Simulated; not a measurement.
# CdIn2Te4: checks on the settings of a gradient run, part 2 of 2

Aim: follow the field gradients at the nuclei of CdIn2Te4 through further changes. The cell is a COD entry. Its positions were relaxed in an earlier run. Planned: a check of symmetry with dispersion; a check of n_extra_bands.

DFT, PBE, plane-wave PAW, default files, scalar-relativistic, as far as a step names no other. The steps go on from the part before.

**3. Trying other settings (scf.n_extra_bands = 16)**

Input file input.yaml:

```yaml
crystal:
  lattice:
    - [-3.1025, 3.1025, 6.2005]
    - [3.1025, -3.1025, 6.2005]
    - [3.1025, 3.1025, -6.2005]
  atoms:
    - { symbol: Cd, position: [0.0, 0.0, 0.0] }
    - { symbol: In, position: [0.5, 0.5, 0.0] }
    - { symbol: In, position: [0.75, 0.25, 0.5] }
    - { symbol: Te, position: [0.3596983337, 0.4241852068, 0.5025840783] }
    - { symbol: Te, position: [0.5758147932, 0.0783988715, 0.9355131269] }
    - { symbol: Te, position: [0.9216011285, 0.8571142554, 0.4974159217] }
    - { symbol: Te, position: [0.1428857446, 0.6403016663, 0.0644868731] }
kpoints:
  mp_grid: { grid: [6, 6, 6] }
scf:
  occupations: { method: fermi_dirac, width: 0.02 }
  n_extra_bands: 16
hamiltonian:
  xc: pbe
  pseudopotentials: { kind: paw }
output:
  forces: true
  stress: true
  populations: true
  efg: { quadrupole_moments_barn: { In: 0.772 }, contact_densities: true }
  write_density: true
  write_potential: true
  elf: true
  volumetric_format: npy
```

The run is started by

```bash
> dft run input.yaml --threads 4 --pin off --max-ram 8192MiB --backend cpu --events-out ev --progress --plain --runs-dir out
```

Log:

```text
Warning: RAYON_NUM_THREADS=4 ignored (pool sized by the plan → 4); use --threads N
scf.n_extra_bands = 16 over 55 filled bands (N_el = 110.0): the run solves 71 bands
Cd, In, Te: output.efg is read without spin–orbit coupling, which moves field gradients at and beside such atoms by some per cent and up to a factor of two; PAW files take it under magnetization.noncollinear and magnetization.spin_orbit
Engine: dft, aarch64-unknown-linux-gnu
Pseudopotentials: kind: paw
Pseudopotential: Cd, paw, valence charge 20, recommended cutoff 420 eV (normal), Cd.paw
Pseudopotential: In, paw, valence charge 13, recommended cutoff 420 eV (normal), In.paw
Pseudopotential: Te, paw, valence charge 16, recommended cutoff 420 eV (normal), Te.paw
Functional definition: PBE
  parameter kappa = 0.804
  parameter beta = 0.06672455060314922
  exchange = pbe_x(kappa = kappa, mu = beta*pi^2/3)
  correlation = pbe_c(beta = beta)
Crystal: 7 atoms, lattice volume = 238.732 Å³
Basis set: ecut = 420 eV, 4725 PW (Γ), exchange–correlation on 108×108×108 points (8 copies of the dense FFT grid, shifted against one another)
Bands: 71, of which v1, the nominal top of the filled ones, is band 55 counted from 1 (54 counted from 0)
Symmetry: 4 space group operations
Space group: I-4 (ITA 82), of the structure as read, at distance tolerance 6.2e-5 Å
k-points: 36 of 216 (time reversal used)
Non-local potential: Cd, projectors of the file, l = 0: 3, l = 1: 2, l = 2: 2, l = 3: 1
Non-local potential: In, projectors of the file, l = 0: 2, l = 1: 2, l = 2: 2, l = 3: 2
Non-local potential: Te, projectors of the file, l = 0: 2, l = 1: 2, l = 2: 2, l = 3: 2
PAW form: soft (Blöchl's): semilocal exchange-correlation on the pseudo side does not see the compensation charge
PAW one-centre angular grid: Cd, 590 points (default); XC on 64 Gauss nodes
PAW one-centre angular grid: In, 590 points (default); XC on 64 Gauss nodes
PAW one-centre angular grid: Te, 590 points (default); XC on 64 Gauss nodes
Initial density: superposition of atomic densities (neutral atoms: chi_scale 0, normalization atom), corrected by the library's trained network
Initial wavefunctions: pseudopotential atomic-orbital guess
Functional: x = pbe(κ = 0.804, μ = 0.2195149727645171), c = pbe(β = 0.06672455060314922)
SCF iter   1: F=—  HF=-47372.522233 eV  |F-HF|=—  |Δ(HF+E_count)|=         —  Δρ=8.35e-4  dr2=3.12e-3  ethr=1.77e-3  ⟨swp⟩=6.8  Hψ=10277  notcnv=0  defer=154
preconditioner: auto → Resta (q_TF=auto, 2.398 Å⁻¹)  ε∞=3.0  [insulator: Δε(μ)=0.819 eV  Ē_g=13.238 eV  σ=0.020 eV  W_gap=1.00  n_scr=60 (ndim 8)  ℏωp=18.9 eV  f_vac=0.086  D(μ)=0.00/eV (n_scr^D=0)  ε∞_Penn≈3.0]
SCF iter   2: F=—  HF=-47372.522575 eV  |F-HF|=—  |Δ(HF+E_count)|=   3.43e-4  Δρ=4.44e-4  dr2=6.53e-4  ethr=2.84e-6  ⟨swp⟩=3.5  Hψ=5707  notcnv=0  defer=353
SCF iter   3: F=—  HF=-47372.522914 eV  |F-HF|=—  |Δ(HF+E_count)|=   3.39e-4  Δρ=1.37e-4  dr2=5.68e-5  ethr=5.94e-7  ⟨swp⟩=2.0  Hψ=2974  notcnv=0  defer=353
SCF iter   4: F=—  HF=-47372.523016 eV  |F-HF|=—  |Δ(HF+E_count)|=   1.02e-4  Δρ=5.36e-5  dr2=1.08e-5  ethr=5.16e-8  ⟨swp⟩=2.3  Hψ=3328  notcnv=0  defer=353
SCF iter   5: F=—  HF=-47372.523032 eV  |F-HF|=—  |Δ(HF+E_count)|=   1.62e-5  Δρ=2.06e-5  dr2=1.05e-6  ethr=9.80e-9  ⟨swp⟩=2.0  Hψ=2958  notcnv=0  defer=353
SCF iter   6: F=—  HF=-47372.523033 eV  |F-HF|=—  |Δ(HF+E_count)|=   1.02e-6  Δρ=8.98e-6  dr2=1.78e-7  ethr=9.52e-10  ⟨swp⟩=2.0  Hψ=4182  notcnv=0  defer=353
SCF iter   7: F=-47372.523033 eV  HF=-47372.523033 eV  |F-HF|=1.34e-8  |Δ(HF+E_count)|=   1.04e-7  Δρ=2.12e-6  dr2=1.67e-8  ethr=9.09e-11  ⟨swp⟩=17.9  Hψ=19802  notcnv=0
SCF 1 converged in 7 iterations: F = -47372.523033 eV  dr2 = 1.67e-8
SCF converged after 7 iterations
Free energy (F): -47372.523033 eV
Harris-Foulkes:  -47372.523033 eV  (|F-HF|=1.34e-8)
Internal energy: -47372.523033 eV  (E = F + TS)
E sigma→0 (E₀):  -47372.523033 eV
Fermi energy:    7.927421 eV
--- Per-component energies (eV) ---
  E_band       = -1728.387970
  E_kinetic    = 1712.999453
  E_local      = -12270.271419  (includes V_loc(G=0)·N_el)
  E_nonlocal   = -472.576419
  E_hartree    = 6403.074865
  E_xc         = -1104.031314
  E_vxc        = -836.118132  (∫ρ·V_xc dr)
  E_paw        = -31043.598252  (= ΣΔE_a)
  E_vpaw       = -2668.569233  (= ΣTr[D̂ρ^β])
  E_aug_tail   = -0.000620  (compensation charges beyond the density's cutoff)
  E_ewald      = -10598.119328
  E_smearing   = -0.000000  (= −TS)
  E_closure    = 0.000000  (closes the sum)
  Σ components = -47372.523033   (vs F -47372.523033, Δ=0.00e0)
--- Forces (eV/Å), atoms counted from 1 ---
  atom   1  Cd     0.00000000     0.00000000     0.00000000
  atom   2  In     0.00000000     0.00000000     0.00000000
  atom   3  In    -0.00000000    -0.00000000     0.00000000
  atom   4  Te     0.01275104    -0.00211514    -0.01167800
  atom   5  Te    -0.00211514    -0.01275104     0.01167800
  atom   6  Te    -0.01275104     0.00211514    -0.01167800
  atom   7  Te     0.00211514     0.01275104     0.01167800
  max |Σ_I F_I| component: 8.67e-18 eV/Å
--- Stress (GPa, compression-positive) ---
        2.347677       0.000000      -0.000000
       -0.000000       2.347677      -0.000000
       -0.000000      -0.000000       2.315617
  P = ⅓ Tr σ = 2.3370 GPa (23.370 kbar)
--- PAW observables at the nuclei: V_zz in 10²¹ V/m², potentials from the cell's mean, atoms counted from 1 ---
  atom   1  Cd V_zz =    -1.269784   η = 0.0000   by run symmetry: allowed
            electrostatic potential = -7704.884082 V   contact ρ = 1035923.759741 e/Å³
  atom   2  In V_zz =    -1.907000   η = 0.0000   by run symmetry: allowed   C_q = -35.5977 MHz
            electrostatic potential = -7936.470848 V   contact ρ = 1133015.799741 e/Å³
  atom   3  In V_zz =    +3.311878   η = 0.0000   by run symmetry: allowed   C_q = +61.8224 MHz
            electrostatic potential = -7936.399094 V   contact ρ = 1133016.583650 e/Å³
  atom   4  Te V_zz =   -21.631255   η = 0.6201   by run symmetry: allowed
            electrostatic potential = -8646.856781 V   contact ρ = 1468739.719274 e/Å³
  atom   5  Te V_zz =   -21.631255   η = 0.6201   by run symmetry: allowed
            electrostatic potential = -8646.856781 V   contact ρ = 1468739.719274 e/Å³
  atom   6  Te V_zz =   -21.631255   η = 0.6201   by run symmetry: allowed
            electrostatic potential = -8646.856781 V   contact ρ = 1468739.719274 e/Å³
  atom   7  Te V_zz =   -21.631255   η = 0.6201   by run symmetry: allowed
            electrostatic potential = -8646.856781 V   contact ρ = 1468739.719274 e/Å³
--- Band table (eV; the first three rows and the last of 36) ---
  k-point 0: bands = ["-94.7445", "-55.8074", "-55.8046", "-55.8046", "-28.8187", "-28.8182", "-28.8167", "-28.8167", "-28.8148", "-28.8145", "-28.8145", "-28.8142", "-28.7590", "-28.7582", "-28.7577", "-28.7577", "-28.7369", "-28.7359", "-28.7349", "-28.7349", "-28.7236", "-28.7227", "-28.7227", "-28.7227", "-7.0843", "-7.0508", "-7.0508", "-6.9681", "-6.9681", "-6.9662", "-6.9515", "-6.9498", "-6.8928", "-6.8901", "-4.1831", "-2.8563", "-2.8563", "-2.8430", "-0.6889", "-0.6569", "-0.5948", "-0.5847", "-0.5847", "1.7445", "2.5625", "3.5907", "4.2293", "4.8048", "4.8048", "5.0288", "5.4723", "5.4723", "7.2584", "7.5065", "7.5065", "8.3333", "8.9390", "9.7576", "11.1760", "11.3151", "11.3151", "11.5904", "12.1732", "12.1732", "13.3260", "13.3260", "13.3485", "13.7234", "13.8858", "14.9372", "16.1716"]
  k-point 1: bands = ["-94.7445", "-55.8073", "-55.8046", "-55.8046", "-28.8185", "-28.8181", "-28.8168", "-28.8168", "-28.8148", "-28.8145", "-28.8145", "-28.8143", "-28.7590", "-28.7582", "-28.7577", "-28.7577", "-28.7368", "-28.7358", "-28.7350", "-28.7349", "-28.7235", "-28.7228", "-28.7228", "-28.7226", "-7.0880", "-7.0489", "-7.0463", "-6.9764", "-6.9718", "-6.9628", "-6.9503", "-6.9486", "-6.8927", "-6.8897", "-4.0485", "-2.9627", "-2.9348", "-2.8370", "-0.6843", "-0.6557", "-0.6308", "-0.5972", "-0.5866", "1.8243", "2.5407", "3.5151", "4.3827", "4.5367", "4.8823", "5.3593", "5.6027", "5.7946", "6.2223", "7.0100", "7.4369", "9.1597", "9.3919", "10.3260", "10.7824", "11.2016", "11.4612", "11.7001", "11.9546", "12.1907", "12.8740", "13.5014", "14.1974", "14.3645", "14.8976", "15.0938", "15.5851"]
  k-point 2: bands = ["-94.7445", "-55.8073", "-55.8046", "-55.8046", "-28.8182", "-28.8180", "-28.8171", "-28.8170", "-28.8148", "-28.8146", "-28.8145", "-28.8143", "-28.7588", "-28.7582", "-28.7578", "-28.7578", "-28.7368", "-28.7356", "-28.7351", "-28.7350", "-28.7234", "-28.7229", "-28.7228", "-28.7226", "-7.0954", "-7.0447", "-7.0345", "-6.9909", "-6.9783", "-6.9614", "-6.9485", "-6.9464", "-6.8926", "-6.8887", "-3.6964", "-3.1381", "-3.0830", "-2.9205", "-0.6827", "-0.6732", "-0.6496", "-0.6150", "-0.5945", "1.8815", "2.2762", "3.3211", "4.2332", "4.7250", "5.3932", "5.6903", "5.7413", "5.9895", "6.2685", "6.7203", "7.1913", "9.1708", "9.4793", "10.3083", "10.9430", "11.4517", "11.5781", "11.8836", "12.0265", "12.4664", "12.9863", "13.1149", "13.9511", "14.5281", "14.9207", "14.9416", "15.1006"]
  k-point 35: bands = ["-94.7445", "-55.8073", "-55.8046", "-55.8046", "-28.8186", "-28.8184", "-28.8167", "-28.8167", "-28.8148", "-28.8145", "-28.8145", "-28.8142", "-28.7590", "-28.7582", "-28.7577", "-28.7577", "-28.7371", "-28.7357", "-28.7349", "-28.7349", "-28.7237", "-28.7227", "-28.7227", "-28.7225", "-7.0734", "-7.0583", "-7.0583", "-6.9833", "-6.9589", "-6.9589", "-6.9544", "-6.9470", "-6.8913", "-6.8903", "-3.7372", "-3.4427", "-2.8659", "-2.8659", "-0.7174", "-0.6875", "-0.6579", "-0.6135", "-0.6135", "2.1626", "2.2325", "4.1420", "5.0348", "5.2121", "5.2121", "5.4815", "5.5645", "6.1079", "6.1079", "6.4493", "6.4493", "8.6761", "8.7416", "9.6163", "9.6163", "10.0132", "10.3613", "11.0168", "12.0570", "13.4239", "13.4239", "13.5202", "14.2630", "14.2630", "15.3609", "16.1206", "16.1655"]
--- Löwdin populations: 7 sites ---
  site symbol       q [e]
     0     Cd     18.8736
     1     In     12.9530
     2     In     12.9426
     3     Te     16.2118
     4     Te     16.2118
     5     Te     16.2118
     6     Te     16.2118
  spilling = 0.003489 (of n_electrons = 110.000000)
```

Wall time 23 s (4 threads of an Arm CPU, shared host); peak memory 1.1 GiB.

At the end: gap on the mesh 0.83 eV, largest force 0.017 eV/Å, pressure 2.3 GPa.

Beside the values of step 1 (V_zz in 10²¹ V/m²):

```csv
site,atoms,"V_zz, PBE relaxed","V_zz, n_extra_bands 16","η, PBE relaxed","η, n_extra_bands 16"
Cd,1,-1.27,-1.27,0.00,0.00
In2,2,-1.91,-1.91,0.00,0.00
In3,3,3.31,3.31,0.00,0.00
Te,"4, 5, 6, …",-21.6,-21.6,0.62,0.62
```

The sizes of the gradients above 0.15 moved by less than 0.1 % at any site. The free energy stayed within 0.1 meV/atom.

**4. Results**

The summary covers parts 1 to 2.

| quantity | value |
| --- | --- |
| state (step 1) | gap on the mesh 0.83 eV, largest force 0.017 eV/Å, pressure 2.3 GPa |
| V_zz by site, step 1 (10²¹ V/m²) | Cd -1.27, In2 -1.91, In3 3.31, Te -21.6 |
| largest C_Q in size, step 1 | 61.8 MHz, ¹¹⁵In at In3 |
| step 2 (crystal.symmetry = detect: false, hamiltonian.dispersion = d3bj) against step 1 | less than 0.1 % at any site |
| step 3 (scf.n_extra_bands = 16) against step 1 | less than 0.1 % at any site |

In words: The largest gradient sits at Te (2 In at 2.81–2.82 Å, 1 Cd at 2.83 Å). With so small a gap the gradients can converge slowly in k; no denser mesh was tried here. The gap, too, lacks spin–orbit coupling.

The gaps are Kohn-Sham values of a semilocal functional, not quasiparticle or optical gaps. Such gaps usually fall short of the measured ones; spin-orbit coupling, left out here, narrows gaps with Te, so the two errors partly cancel.
